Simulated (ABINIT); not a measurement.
Runs of ABINIT 10.8.3 (patched build) on AlAs. The structure is cubic, space group F-43m (No. 216). Conventional cell: a = 5.661 Å, b = 5.661 Å, c = 5.661 Å, α = 90.00°, β = 90.00°, γ = 90.00°. As (site symmetry -43m) has 4 Al at 2.45 Å as nearest neighbours. Al (site symmetry -43m) is surrounded by 4 As at 2.45 Å. 

| level | gap on the mesh (eV) | pressure (GPa) |
| --- | --- | --- |
| RPBE | (d) | (c) |
| BLYP | (b) | 4.8 |
| WC | 1.32 | 0.6 |
| r2SCAN | 1.80 | 0.5 |
| LDA | 1.35 | -0.9 |
| PBEsol | 1.32 | 0.7 |
| SCAN | 1.75 | 0.4 |
| AM05 | 1.39 | 0.9 |
| revPBE | (a) | 3.7 |
| PW91 | 1.46 | 2.3 |
| PBE | 1.44 | 2.6 |

Alike in all rows: task band structure; potentials or basis JTH PAW PBE v2.0; no spin polarisation; cell as given; k mesh 8 × 8 × 8; cutoff (eV) 490; smearing fermi-dirac 0.05 eV.

Estimate the missing entries.

(a) 1.49; (b) 1.71; (c) 4.1; (d) 1.51.

Caveats: the PAW data sets were made with another functional, which shifts forces and pressure a little (some runs).

A k mesh can miss the band edges, and the runs leave out spin-orbit coupling on As.

Timing: 11 timed runs behind this (inputs of 2 atoms) took 46 s to 2.8 min of wall time each (median 49 s), on one thread of Arm Neoverse V1. For example: LDA band structure, 46 s; WC band structure, 48 s; PBEsol band structure, 51 s; r2SCAN band structure, 2.8 min. This isn't a like-for-like benchmark. The hosts were shared with other jobs.
